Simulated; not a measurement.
# Relaxing CsH

Theory: DFT PBE, scalar-relativistic, plane waves, PAW. Run with 420 eV cutoff, 6×6×4 k-mesh, Gaussian smearing of 0.02 eV, no spin polarisation.

What was changed: biaxial strain in the a-b plane, c and atoms relaxed: +6.0 %.

Input:

```yaml
crystal:
  lattice:
    - [3.4094949693, 3.4094949693, 0.0]
    - [-3.4094949693, 3.4094949693, 0.0]
    - [0.0, 0.0, 6.2014210385]
  atoms:
    - { symbol: Cs, position: [0.0, 0.0, 0.0] }
    - { symbol: Cs, position: [0.5, 0.5, 0.5] }
    - { symbol: H, position: [0.5, 0.5, 0.0] }
    - { symbol: H, position: [0.0, 0.0, 0.5] }
basis:
  ecutwfc: 420
kpoints:
  mp_grid: { grid: [6, 6, 4] }
hamiltonian:
  xc: pbe
scf:
  occupations: { method: gaussian, width: 0.02 }
output:
  forces: true
  stress: true
  eigenvalues: true
relax:
  adjacent_minimum: "off"
  f_tol: 0.008
  max_steps: 40
  cell: { stress_tol: 0.05, fix: [a, b, gamma] }
```

F is the free energy. Steps run on the plane waves of an earlier cell, but the last one, and at times one on the way, on a freshly chosen basis, so a repeated geometry can differ a little in energy. The held parts of the cell keep their stress, so P needn't end at zero.

Steps:

```csv
step,F − F(1) (eV),largest force component (eV/Å),V (Å³/atom),P (GPa)
1,0.0000,0.000,36.045,-0.45
2,-0.0026,0.000,36.364,-0.54
3,-0.0035,0.000,36.697,-0.63
4,-0.0040,0.000,36.697,-0.62
```

Relaxed structure:

```xyz
4
Lattice="3.4095 3.4095 0.0000 -3.4095 3.4095 0.0000 0.0000 0.0000 6.3137" Properties=species:S:1:pos:R:3 pbc="T T T"
Cs    0.0000    0.0000    0.0000
Cs    0.0000    3.4095    3.1568
H     0.0000    3.4095    0.0000
H     0.0000    0.0000    3.1568
```

Symmetry: I4/mmm, No. 139, tetragonal system. Conventional cell: a = 4.822 Å, b = 4.822 Å, c = 6.314 Å, α = 90.00°, β = 90.00°, γ = 90.00°. Cs (site symmetry 4/mmm) is surrounded by 6 H at 3.16 to 3.41 Å. H (site symmetry 4/mmm) has 6 Cs at 3.16 to 3.41 Å as nearest neighbours.

The run converged. The run took roughly 18 core-seconds.